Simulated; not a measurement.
## GaAs: equation of state with RPBE+D3(BJ)

Crystal: GaAs.

```
CELL_PARAMETERS angstrom
0.00000 2.82685 2.82685
2.82685 0.00000 2.82685
2.82685 2.82685 0.00000
ATOMIC_POSITIONS crystal
As 0.75000 0.75000 0.75000
Ga 0.00000 0.00000 0.00000
```

| Property | Result |
| --- | --- |
| Program | unnamed code |
| Task | equation of state |
| Functional | RPBE |
| Dispersion | D3(BJ) |
| Potentials or basis | built-in PAW |
| Cutoff | 420 eV |
| Density cutoff | 1680 eV |
| k mesh | 8 × 8 × 8 |
| Occupations | fermi-dirac, width 0.05 eV |
| Spin | no spin polarisation |

The equilibrium volume is 20.75 Å³/atom (rough: see the caveat) and the bulk modulus is 82 GPa (rough).

Energy against volume, from the lowest point:
| volume (Å³/atom) | energy (meV/atom) |
| --- | --- |
| 21.234 | 0.00 |
| 21.686 | 7.16 |
| 22.138 | 18.26 |
| 22.590 | 32.83 |
| 23.041 | 50.51 |
| 23.493 | 70.93 |
| 23.945 | 93.75 |

All runs of the series together: 7.9 s on 2 threads of Arm Neoverse V2, on a shared host.

Caveat: the potentials were made for another functional, which shifts forces and pressure; the minimum lies near or beyond the end of the volumes run.
